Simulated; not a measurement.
## Two inputs for Na₃PaF₈

Cell: an entry of the Crystallography Open Database (COD) whose atoms were relaxed with PBE, the cell held.

```cif
data_Na3PaF8
_symmetry_space_group_name_H-M 'I4/mmm'
_symmetry_Int_Tables_number 139
_cell_length_a 5.4930
_cell_length_b 5.4930
_cell_length_c 10.9700
_cell_angle_alpha 90.000
_cell_angle_beta 90.000
_cell_angle_gamma 90.000
loop_
_atom_site_label
_atom_site_type_symbol
_atom_site_symmetry_multiplicity
_atom_site_Wyckoff_symbol
_atom_site_fract_x
_atom_site_fract_y
_atom_site_fract_z
Na1 Na 4 d 0.0000 0.5000 0.2500
Na3 Na 2 b 0.0000 0.0000 0.5000
Pa Pa 2 a 0.0000 0.0000 0.0000
F F 16 m 0.2331 0.2331 0.1169
```

One atom of each set is listed; the run and its k-mesh use a cell of 12 atoms with edges of 6.72, 6.72, 6.72 Å.

Reference run. All values are calculated (DFT, PBE, plane waves and PAW, scalar-relativistic, 420 eV cutoff, Γ-centred 6×6×6 k-points, Fermi–Dirac smearing 0.02 eV), not measured.

**Question.** The input is changed as follows: `scf.algorithm`: not typed → direct_min; `scf.n_extra_bands`: not typed → 8; `total_charge`: not typed → 1. What happens to V_zz (10²¹ V/m²) and η?

**Answer.** 

```csv
site,V_zz reference,η reference,V_zz changed,η changed
Na1,-0.12,0.00,-0.066,0.00
Na3,0.26,0.00,0.15,0.00
Pa,-0.52,0.00,-1.32,0.00
F,4.61,0.02,1.25,0.58
```

The largest change of V_zz is on F, from 4.61 to 1.25. In per cent, |V_zz| changes by -73 on F (all sites that start above 2). Where |V_zz| stays above 0.1, η moves most on F, from 0.02 to 0.58. The changed cell holds a charge of +1 on a uniform background, so it isn't the neutral crystal. It has an odd number of electrons and no spin polarisation, so the extra carrier is shared by both spins and spread out, where a real one carries spin and can localise. The gap no longer holds the Fermi energy in the changed run, so its gradients also hang on the k-mesh and the smearing.

On the reference run: Spin–orbit coupling is left out, which shifts gradients on Pa by tens of per cent.

Of two timed runs behind this (inputs of 12 atoms), the shorter needed 48 s of wall time and the longer 76 s, on one thread of Intel Xeon Platinum 8488C (Sapphire Rapids). Launch command: `dft run input.yaml --threads 1 --pin off --max-ram 3072MiB --backend cpu --events-out ev --progress --plain --runs-dir out`. The hosts were shared with other jobs. The program was a development build.
